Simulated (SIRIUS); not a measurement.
# MgCd in SIRIUS: tuning threads

The system is MgCd.

```
CELL_PARAMETERS angstrom
3.31429 0.00000 0.00000
0.00000 3.31429 0.00000
0.00000 0.00000 3.83554
ATOMIC_POSITIONS crystal
Cd 0.00000 0.00000 0.00000
Mg 0.50000 0.50000 0.50000
```

The cell comes from a database or a generator and needn't be the stable form of this composition.

```yaml
Program: SIRIUS 7.12.0
Task: tuning run
Functional: PBE
Potentials_or_basis: all-electron FP-LAPW
Cutoff: 158 eV
Basis: apw+lo standard
k_mesh: 8 × 8 × 7
Occupations: fermi-dirac, width 0.05 eV
Spin: no spin polarisation
```

These are the settings of the first run; the series varies threads, with any setting tied to it.

Hardware: Arm Neoverse N1.

```
threads  energy less the last converged row (meV/atom)  SCF cycles  wall time (s)  peak memory (GiB)
      1                                           0.00           8             90               0.48
      2                                           0.00           8             65               0.48
      4                                           0.00           8             53               0.49
      8                                           0.00           8             46               0.53
     16                                           0.00           8             43               0.54
     32                                           0.00           8             44               0.56
     56                                           0.00           8             50               0.59
```

Fastest here: 16 (43 s), level within noise with 8, 32, 56; slowest of those that converged: 1 (90 s). These are single runs, one after another on one machine, so differences under about a fifth mean little.
